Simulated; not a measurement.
## Random displacements in ScAl

Method: DFT PBEsol, scalar-relativistic, plane waves, PAW. The runs took a 420 eV cutoff, a Γ-centred 10×10×10 mesh and Gaussian smearing (0.15 eV). No spin polarisation. Energies are free energies at this smearing, counted from the undisturbed cell; pressure is positive in compression.

The undisturbed cell (as given, not relaxed at this level, and it needn't be the usual structure):

```xyz
8
Lattice="-3.3703 3.3703 3.3703 3.3703 -3.3703 3.3703 3.3703 3.3703 -3.3703" Properties=species:S:1:pos:R:3 pbc="T T T"
Sc    1.6852    1.6852    1.6852
Sc    1.6852    1.6852   -1.6852
Sc    1.6852   -1.6852    1.6852
Sc   -1.6852    1.6852    1.6852
Al    0.0000    0.0000    0.0000
Al    0.0000    0.0000    3.3703
Al    0.0000    3.3703    0.0000
Al    3.3703    0.0000    0.0000
```

The atoms are displaced (Å, in the unstrained cell):

| atom | ux | uy | uz |
| --- | --- | --- | --- |
| Sc1 | 0.004 | 0.078 | -0.074 |
| Sc2 | -0.088 | -0.192 | 0.063 |
| Sc3 | 0.095 | -0.072 | 0.083 |
| Sc4 | -0.009 | 0.156 | -0.011 |
| Al5 | 0.111 | 0.082 | 0.013 |
| Al6 | -0.024 | -0.173 | -0.118 |
| Al7 | -0.006 | 0.020 | 0.023 |
| Al8 | -0.083 | 0.101 | 0.020 |

Strain (Voigt, engineering shear): (0.0685, -0.0216, 0.0251, -0.1119, -0.0772, -0.0258).

What are the energy change, the stress and the forces?

ΔE = 197.6 meV/atom; stress (xx, yy, zz, yz, xz, xy; compression positive) (-3.33, -1.45, -3.22, 7.69, 5.49, 3.74) GPa.
| atom | Fx (eV/Å) | Fy | Fz |
| --- | --- | --- | --- |
| Sc1 | 0.20 | 0.14 | 1.16 |
| Sc2 | -0.06 | 1.24 | -1.09 |
| Sc3 | -0.28 | 0.19 | -0.68 |
| Sc4 | 0.04 | -1.44 | 0.11 |
| Al5 | -0.98 | -1.04 | 0.47 |
| Al6 | 0.03 | 0.75 | -0.03 |
| Al7 | 0.27 | 0.51 | -0.19 |
| Al8 | 0.78 | -0.35 | 0.24 |

Cost: 1 run of about 2.7 core-minutes, on AMD EPYC 7R43 (Zen 3) (shared hosts).